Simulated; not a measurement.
Crystal: TiTe2.

```
Te Ti
1.0
     3.77700    0.00000    0.00000
    -1.88850    3.27098    0.00000
     0.00000    0.00000    6.49800
Te Ti
2 1
Cartesian
  0.0000 2.1807 4.7903
  1.8885 1.0903 1.7077
  0.0000 0.0000 0.0000
```

A run of the program on this cell left the log below. Logs are shortened: lines on timing, memory, paths and dates and some standing lists are left out, and cuts for length are marked.

```text
Warning: RAYON_NUM_THREADS=2 ignored (pool sized by the plan → 2); use --threads N
Engine: dft, x86_64-unknown-linux-gnu
Pseudopotentials: kind: paw
Pseudopotential: Te, paw, valence charge 16, recommended cutoff 420 eV (normal), Te.paw
Pseudopotential: Ti, paw, valence charge 12, recommended cutoff 420 eV (normal), Ti.paw
Functional definition: revPBE
  parameter kappa = 1.245
  parameter beta = 0.06672455060314922
  exchange = pbe_x(kappa = kappa, mu = beta*pi^2/3)
  correlation = pbe_c(beta = beta)
Crystal: 3 atoms, lattice volume = 80.279 Å³
Basis set: ecut = 420 eV, 1581 PW (Γ), exchange–correlation on 54×54×90 points (8 copies of the dense FFT grid, shifted against one another)
Bands: 27, of which v1, the nominal top of the filled ones, is band 22 counted from 1 (21 counted from 0)
Symmetry: 12 space group operations
Space group: P-3m1 (ITA 164), of the structure as read, at distance tolerance 4.3e-5 Å
k-points: 35 of 256
Non-local potential: Te, projectors of the file, l = 0: 2, l = 1: 2, l = 2: 2, l = 3: 2
Non-local potential: Ti, projectors of the file, l = 0: 3, l = 1: 2, l = 2: 3, l = 3: 1
PAW form: soft (Blöchl's): semilocal exchange-correlation on the pseudo side does not see the compensation charge
PAW frozen core: Te, regenerated for the run's functional, and the local potential with it (the file was generated under x = pbe(κ = 0.804, μ = 0.2195149727645171), c = pbe(β = 0.06672455060314922))
PAW frozen core: Ti, regenerated for the run's functional, and the local potential with it (the file was generated under x = pbe(κ = 0.804, μ = 0.2195149727645171), c = pbe(β = 0.06672455060314922))
PAW one-centre angular grid: Te, 590 points (default); XC on 64 Gauss nodes
PAW one-centre angular grid: Ti, 590 points (default); XC on 64 Gauss nodes
Initial density: superposition of atomic densities (neutral atoms: chi_scale 0, normalization atom), corrected by the library's trained network
Initial wavefunctions: pseudopotential atomic-orbital guess
Functional: x = revpbe(κ = 1.245, μ = 0.2195149727645171), c = pbe(β = 0.06672455060314922)
[... 322 lines left out ...]
Fermi energy:    5.074055 eV
--- Per-component energies (eV) ---
  E_band       = -891.369638
  E_kinetic    = 630.698322
  E_local      = -7731.735347  (includes V_loc(G=0)·N_el)
  E_nonlocal   = -614.365666
  E_hartree    = 4041.357573
  E_xc         = -345.938055
  E_vxc        = -329.240265  (∫ρ·V_xc dr)
  E_paw        = -10387.818560  (= ΣΔE_a)
  E_vpaw       = -929.441393  (= ΣTr[D̂ρ^β])
  E_aug_tail   = -0.000224  (compensation charges beyond the density's cutoff)
  E_ewald      = -2069.581604
  E_core_change = -0.093437  (= ΣΔE_core)
  E_smearing   = -0.016099  (= −TS)
  E_closure    = -0.000000  (closes the sum)
  Σ components = -16477.493096   (vs F -16477.493096, Δ=0.00e0)
--- Forces (eV/Å), atoms counted from 1 ---
  atom   1  Te     0.00000000     0.00000000     0.00020575
  atom   2  Te     0.00000000    -0.00000000    -0.00020575
  atom   3  Ti     0.00000000     0.00000000     0.00000000
  max |Σ_I F_I| component: 1.05e-30 eV/Å
--- Stress (GPa, compression-positive) ---
       -0.012088       0.000000      -0.000000
       -0.000000      -0.012088      -0.000000
       -0.000000      -0.000000       0.005712
  P = ⅓ Tr σ = -0.0062 GPa (-0.062 kbar)
--- Band table (eV; the first three rows and the last of 35) ---
  k-point 0: bands = ["-52.5750", "-31.2900", "-31.2900", "-31.2864", "-31.2864", "-31.2420", "-31.2420", "-31.2409", "-31.2409", "-31.2212", "-31.2204", "-28.7622", "-28.7622", "-28.7297", "-6.7754", "-5.9694", "0.9698", "3.6087", "3.6087", "3.8207", "5.5087", "5.5087", "5.6002", "6.1327", "6.1327", "8.3300", "8.3300"]
  k-point 1: bands = ["-52.5750", "-31.2900", "-31.2900", "-31.2864", "-31.2864", "-31.2420", "-31.2420", "-31.2409", "-31.2409", "-31.2212", "-31.2204", "-28.7622", "-28.7622", "-28.7297", "-6.7749", "-5.9703", "0.9850", "3.6087", "3.6087", "3.7562", "5.5087", "5.5087", "5.6322", "6.1324", "6.1324", "8.3305", "8.3305"]
  k-point 2: bands = ["-52.5750", "-31.2900", "-31.2900", "-31.2864", "-31.2864", "-31.2420", "-31.2420", "-31.2409", "-31.2409", "-31.2212", "-31.2204", "-28.7622", "-28.7622", "-28.7297", "-6.7744", "-5.9713", "1.0006", "3.6088", "3.6088", "3.6943", "5.5087", "5.5087", "5.6611", "6.1322", "6.1322", "8.3311", "8.3311"]
  k-point 34: bands = ["-52.5724", "-31.2875", "-31.2833", "-31.2813", "-31.2811", "-31.2460", "-31.2458", "-31.2433", "-31.2423", "-31.2163", "-31.2160", "-28.7959", "-28.7838", "-28.7109", "-5.0867", "-5.0757", "1.0215", "1.5240", "2.0584", "2.6358", "3.1736", "3.2132", "5.9699", "6.3246", "6.3283", "7.2454", "7.7430"]
--- Relaxed structure (22 steps of the walk, 22 accepted, 4 SCFs on fresh bases) ---
  F+E_penalty+E_count = -16477.49309618 eV   max|allowed force component| = 2.057e-4 eV/Å   (the final SCF, on the basis selected at the relaxed cell)
  cell:  # Å, volume = 122.4019 Å³
    - [3.794484564530019, -1.4936397079608738e-32, 2.4951326710417168e-16]
    - [-1.8972422822650095, 3.286120027150929, -1.2475663355208584e-16]
    - [4.2926587493814584e-16, 1.6496581277835792e-32, 9.816392061544155]
  atoms:
    - { symbol: Te, position: [0.33333333333333326, 0.6666666666666665, 0.8224707273288099] }
    - { symbol: Te, position: [0.6666666666666665, 0.33333333333333326, 0.17752927267119029] }
    - { symbol: Ti, position: [5.233638754333457e-34, 1.1180428580336978e-34, 1.7797511808523713e-19] }
```

Q: What input gives this log?

A: Relaxation of cell and atoms with revPBE, no spin polarisation. The files as run (others can give the same):

input.yaml
```yaml
crystal:
  lattice:
    - [3.777, 0.0, 0.0]
    - [-1.8885, 3.2709779501, 0.0]
    - [0.0, 0.0, 6.498]
  atoms:
    - { symbol: Te, position: [0.3333333333, 0.6666666667, 0.7372] }
    - { symbol: Te, position: [0.6666666667, 0.3333333333, 0.2628] }
    - { symbol: Ti, position: [0.0, 0.0, 0.0] }
hamiltonian:
  xc: revpbe
  pseudopotentials: { kind: paw }
kpoints:
  mp_grid: { grid: [8, 8, 4] }
scf:
  occupations: { method: fermi_dirac, width: 0.05 }
output:
  forces: true
  stress: true
  eigenvalues: true
relax:
  f_tol: 0.01
  max_steps: 40
  cell: { stress_tol: 0.05 }
```

Potentials or basis: built-in PAW.
Command:
```bash
$ dft run input.yaml --threads 2 --pin off --max-ram 5632MiB --backend cpu --events-out ev --progress --plain --runs-dir out
```

Caveat: the volume moved by over 15 %; the plane-wave basis is chosen anew once the cell has moved, so the energies of steps on either side of that aren't comparable; this functional lacks dispersion, which binds the layers, so the pressure and a relaxed spacing across them are unreliable, and here the layers came unbound; the PAW data sets come from PBE, with cores solved anew for the run's functional, which leaves a small shift of forces and pressure.

Time and hardware: the revPBE cell relaxation behind this (3 atoms in its input) took 51 s of wall time on 2 threads of Intel Xeon Platinum 8488C (Sapphire Rapids), with a peak memory of 0.52 GiB. The host was shared, and the program was a development build.
